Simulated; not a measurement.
## Molecular dynamics of Mg$_{7}$O$_{8}$

The input (input.yaml):

```yaml
accuracy: low
crystal:
  lattice:
    - [0.0, 4.37886, 4.37886]
    - [4.37886, 0.0, 4.37886]
    - [4.37886, 4.37886, 0.0]
  atoms:
    - { symbol: Mg, position: [0.0, 0.0, 0.0] }
    - { symbol: O, position: [0.25, 0.25, 0.25] }
    - { symbol: O, position: [0.25, 0.25, 0.75] }
    - { symbol: Mg, position: [0.0, 0.5, 0.0] }
    - { symbol: O, position: [0.25, 0.75, 0.25] }
    - { symbol: Mg, position: [0.0, 0.5, 0.5] }
    - { symbol: O, position: [0.25, 0.75, 0.75] }
    - { symbol: Mg, position: [0.5, 0.0, 0.0] }
    - { symbol: O, position: [0.75, 0.25, 0.25] }
    - { symbol: Mg, position: [0.5, 0.0, 0.5] }
    - { symbol: O, position: [0.75, 0.25, 0.75] }
    - { symbol: Mg, position: [0.5, 0.5, 0.0] }
    - { symbol: O, position: [0.75, 0.75, 0.25] }
    - { symbol: Mg, position: [0.5, 0.5, 0.5] }
    - { symbol: O, position: [0.75, 0.75, 0.75] }
basis:
  ecutwfc: 420.0
kpoints:
  mp_grid: { grid: [2, 2, 2] }
hamiltonian:
  xc: pbe
scf:
  occupations: { method: fermi_dirac, width: 0.05 }
  lower_state_search: "off"
md:
  timestep: 1
  n_steps: 130
  ensemble: nvt_langevin
  temperature: 900.0
  initial_velocities: maxwell_boltzmann
  seed: 94730
  friction: 0.02
```

Launched with:

```bash
$ dft run input.yaml --threads 1 --pin off --max-ram 3072MiB --backend cpu --events-out ev --progress --plain --runs-dir out
```

It starts from an unrelaxed structure (largest force component 1.26 eV/Å).

Output, in part (one step line in 3):

```
md step     0: t =     0.00 fs  T =   840.0 K  F+E_penalty+E_count = -18020.13262892 eV  E_kin = 1.628676 eV  (9 SCF iters)
md step     3: t =     3.00 fs  T =   896.1 K  F+E_penalty+E_count = -18020.13790553 eV  E_kin = 1.737382 eV  (10 SCF iters)
md step     6: t =     6.00 fs  T =   778.3 K  F+E_penalty+E_count = -18020.09138018 eV  E_kin = 1.509075 eV  (8 SCF iters)
md step     9: t =     9.00 fs  T =   658.9 K  F+E_penalty+E_count = -18020.01762245 eV  E_kin = 1.277463 eV  (8 SCF iters)
md step    12: t =    12.00 fs  T =   589.2 K  F+E_penalty+E_count = -18019.90702178 eV  E_kin = 1.142338 eV  (8 SCF iters)
md step    15: t =    15.00 fs  T =   472.7 K  F+E_penalty+E_count = -18019.79884151 eV  E_kin = 0.916573 eV  (8 SCF iters)
md step    18: t =    18.00 fs  T =   393.3 K  F+E_penalty+E_count = -18019.67796988 eV  E_kin = 0.762494 eV  (9 SCF iters)
md step    21: t =    21.00 fs  T =   359.8 K  F+E_penalty+E_count = -18019.56759809 eV  E_kin = 0.697542 eV  (9 SCF iters)
md step    24: t =    24.00 fs  T =   398.1 K  F+E_penalty+E_count = -18019.52876256 eV  E_kin = 0.771828 eV  (6 SCF iters)
md step    27: t =    27.00 fs  T =   386.9 K  F+E_penalty+E_count = -18019.51314836 eV  E_kin = 0.750120 eV  (8 SCF iters)
md step    30: t =    30.00 fs  T =   360.6 K  F+E_penalty+E_count = -18019.50361103 eV  E_kin = 0.699210 eV  (11 SCF iters)
md step    33: t =    33.00 fs  T =   439.3 K  F+E_penalty+E_count = -18019.49516660 eV  E_kin = 0.851757 eV  (8 SCF iters)
md step    36: t =    36.00 fs  T =   454.1 K  F+E_penalty+E_count = -18019.49204095 eV  E_kin = 0.880452 eV  (8 SCF iters)
md step    39: t =    39.00 fs  T =   550.2 K  F+E_penalty+E_count = -18019.49982404 eV  E_kin = 1.066875 eV  (8 SCF iters)
md step    42: t =    42.00 fs  T =   582.9 K  F+E_penalty+E_count = -18019.50404873 eV  E_kin = 1.130143 eV  (9 SCF iters)
md step    45: t =    45.00 fs  T =   696.5 K  F+E_penalty+E_count = -18019.50988012 eV  E_kin = 1.350483 eV  (9 SCF iters)
md step    48: t =    48.00 fs  T =   854.4 K  F+E_penalty+E_count = -18019.51622203 eV  E_kin = 1.656534 eV  (9 SCF iters)
md step    51: t =    51.00 fs  T =   803.5 K  F+E_penalty+E_count = -18019.48190892 eV  E_kin = 1.557877 eV  (8 SCF iters)
md step    54: t =    54.00 fs  T =   714.7 K  F+E_penalty+E_count = -18019.41922731 eV  E_kin = 1.385657 eV  (8 SCF iters)
md step    57: t =    57.00 fs  T =   580.8 K  F+E_penalty+E_count = -18019.34155275 eV  E_kin = 1.126149 eV  (7 SCF iters)
md step    60: t =    60.00 fs  T =   569.3 K  F+E_penalty+E_count = -18019.32728553 eV  E_kin = 1.103812 eV  (10 SCF iters)
md step    63: t =    63.00 fs  T =   649.9 K  F+E_penalty+E_count = -18019.31756466 eV  E_kin = 1.260160 eV  (7 SCF iters)
md step    66: t =    66.00 fs  T =   672.6 K  F+E_penalty+E_count = -18019.32790727 eV  E_kin = 1.304173 eV  (8 SCF iters)
md step    69: t =    69.00 fs  T =   779.5 K  F+E_penalty+E_count = -18019.32605648 eV  E_kin = 1.511363 eV  (7 SCF iters)
md step    72: t =    72.00 fs  T =   871.5 K  F+E_penalty+E_count = -18019.33757064 eV  E_kin = 1.689757 eV  (7 SCF iters)
md step    75: t =    75.00 fs  T =   755.7 K  F+E_penalty+E_count = -18019.31618421 eV  E_kin = 1.465158 eV  (8 SCF iters)
md step    78: t =    78.00 fs  T =   773.0 K  F+E_penalty+E_count = -18019.26498862 eV  E_kin = 1.498820 eV  (8 SCF iters)
md step    81: t =    81.00 fs  T =   797.3 K  F+E_penalty+E_count = -18019.24540392 eV  E_kin = 1.545895 eV  (8 SCF iters)
md step    84: t =    84.00 fs  T =   809.8 K  F+E_penalty+E_count = -18019.25215428 eV  E_kin = 1.570197 eV  (8 SCF iters)
md step    87: t =    87.00 fs  T =   958.4 K  F+E_penalty+E_count = -18019.24032971 eV  E_kin = 1.858247 eV  (8 SCF iters)
md step    90: t =    90.00 fs  T =   950.2 K  F+E_penalty+E_count = -18019.14468270 eV  E_kin = 1.842303 eV  (10 SCF iters)
md step    93: t =    93.00 fs  T =   866.0 K  F+E_penalty+E_count = -18019.01241475 eV  E_kin = 1.679120 eV  (7 SCF iters)
md step    96: t =    96.00 fs  T =   810.9 K  F+E_penalty+E_count = -18018.83594128 eV  E_kin = 1.572278 eV  (9 SCF iters)
md step    99: t =    99.00 fs  T =   732.8 K  F+E_penalty+E_count = -18018.73158502 eV  E_kin = 1.420749 eV  (8 SCF iters)
md step   102: t =   102.00 fs  T =   800.8 K  F+E_penalty+E_count = -18018.70898364 eV  E_kin = 1.552679 eV  (8 SCF iters)
md step   105: t =   105.00 fs  T =   869.0 K  F+E_penalty+E_count = -18018.77124937 eV  E_kin = 1.684898 eV  (8 SCF iters)
md step   108: t =   108.00 fs  T =  1114.8 K  F+E_penalty+E_count = -18018.92226393 eV  E_kin = 2.161394 eV  (7 SCF iters)
md step   111: t =   111.00 fs  T =  1265.0 K  F+E_penalty+E_count = -18019.08684100 eV  E_kin = 2.452793 eV  (8 SCF iters)
md step   114: t =   114.00 fs  T =  1054.1 K  F+E_penalty+E_count = -18019.19767955 eV  E_kin = 2.043790 eV  (8 SCF iters)
md step   117: t =   117.00 fs  T =  1004.9 K  F+E_penalty+E_count = -18019.22794890 eV  E_kin = 1.948390 eV  (8 SCF iters)
md step   120: t =   120.00 fs  T =   913.0 K  F+E_penalty+E_count = -18019.20124869 eV  E_kin = 1.770255 eV  (10 SCF iters)
md step   123: t =   123.00 fs  T =   845.7 K  F+E_penalty+E_count = -18019.11246746 eV  E_kin = 1.639801 eV  (7 SCF iters)
md step   126: t =   126.00 fs  T =   848.8 K  F+E_penalty+E_count = -18019.00178640 eV  E_kin = 1.645795 eV  (7 SCF iters)
md step   129: t =   129.00 fs  T =   886.2 K  F+E_penalty+E_count = -18018.98075997 eV  E_kin = 1.718253 eV  (9 SCF iters)
md step   130: t =   130.00 fs  T =   791.2 K  F+E_penalty+E_count = -18018.97872139 eV  E_kin = 1.534053 eV  (10 SCF iters)
```

All steps were run. A run of 0.13 ps of so small a system gives no equilibrium averages. Limits of this set-up: coarse k mesh, low accuracy level.

Mean squared displacements from the first frame to the last, about the centre of mass: Mg 0.02 Å², O 0.04 Å².

Last frame:

```xyz
15
Lattice="0.0000 4.3789 4.3789 4.3789 0.0000 4.3789 4.3789 4.3789 0.0000" Properties=species:S:1:pos:R:3
Mg -0.040 -0.111 0.116
O 2.338 2.138 2.262
O 4.045 4.420 2.300
Mg 2.128 -0.139 2.116
O 4.311 2.205 4.408
Mg 4.319 2.117 2.399
O 6.610 4.520 4.355
Mg 0.137 2.127 2.361
O 2.165 4.227 4.446
Mg 2.205 4.370 2.084
O 4.511 6.588 4.362
Mg 2.243 2.033 4.373
O 4.342 4.299 6.442
Mg 4.411 4.273 4.602
O 6.576 6.479 6.521
```

Time of the run: 8.6 min on 1 thread of Arm Neoverse V2 (shared host), peak memory 0.53 GiB.
